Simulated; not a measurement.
A 4-atom cell of NaCoO2 (R3m) from a materials database was relaxed with 5 functionals in a plane-wave code, cell and atoms free, the symmetry of the start kept (meshes: PBE 8×8×8, r2SCAN 10×10×10, PBEsol 10×10×10, LDA 10×10×10, HSE06 6×6×6). Calculated for a static, non-magnetic cell.

The HSE06 result:
Space group R3m:H (No. 160). a = 2.854 Å, b = 2.854 Å, c = 15.934 Å, α = 90.00°, β = 90.00°, γ = 120.00°
```
atom  site  symmetry       x       y       z
  Na    3a        3m  0.6667  0.3333  0.1642
  Co    3a        3m  0.0000  0.0000  0.0006
   O    3a        3m  0.3333  0.6667  0.2716
   O    3a        3m  0.3333  0.6667  0.0627
```

The symmetry is R3m (No. 160, trigonal); a = 2.854 Å, c = 15.934 Å in the conventional setting, 9.37 Å³ an atom. Na has 6 O at 2.31–2.38 Å; Co has 6 O at 1.92 Å; O has 3 Co at 1.92 Å and 3 Na at 2.38 Å; O has 3 Co at 1.92 Å and 3 Na at 2.31 Å.

Task: How does the cell change with LDA?

Result: a = 2.839 Å, c = 15.500 Å; the volume differs by -3.7 % from HSE06's. Na has 6 O at 2.27–2.34 Å; Co has 6 O at 1.90 Å; O has 3 Co at 1.90 Å and 3 Na at 2.34 Å (further sites aren't listed).

Task: What lattice does r2SCAN give?

Result: a = 2.865 Å, c = 15.867 Å; the volume differs by +0.4 % from HSE06's. Na is surrounded by 6 O at 2.30–2.37 Å; Co is surrounded by 6 O at 1.93 Å; O is surrounded by 3 Co at 1.93 Å and 3 Na at 2.37 Å (further sites aren't listed).

Task: Held at the r2SCAN cell, what mean stress does LDA find, and does its sign point to its own minimum?

Result: Yes. LDA -8.27 GPa, and its relaxed volume is -4.1 % from r2SCAN's. Compression counts positive, so a positive stress asks for a larger cell.

Wall times with 4 atoms in the input: LDA single point, 1.8 s; PBE band structure, 2.2 s; PBE relaxation, 8.2 s; LDA relaxation, 12 s; PBEsol relaxation, 12 s; r2SCAN relaxation, 15 s; HSE06 relaxation, 62 s. They ran on 2 threads of AMD EPYC 9R45 (Zen 5). Launch command: `dft run input.yaml --threads 2 --pin off --max-ram 2211MiB --backend cpu --events-out ev --progress --plain --runs-dir out`. This isn't a like-for-like benchmark. The hosts were shared, and the program was a development build.
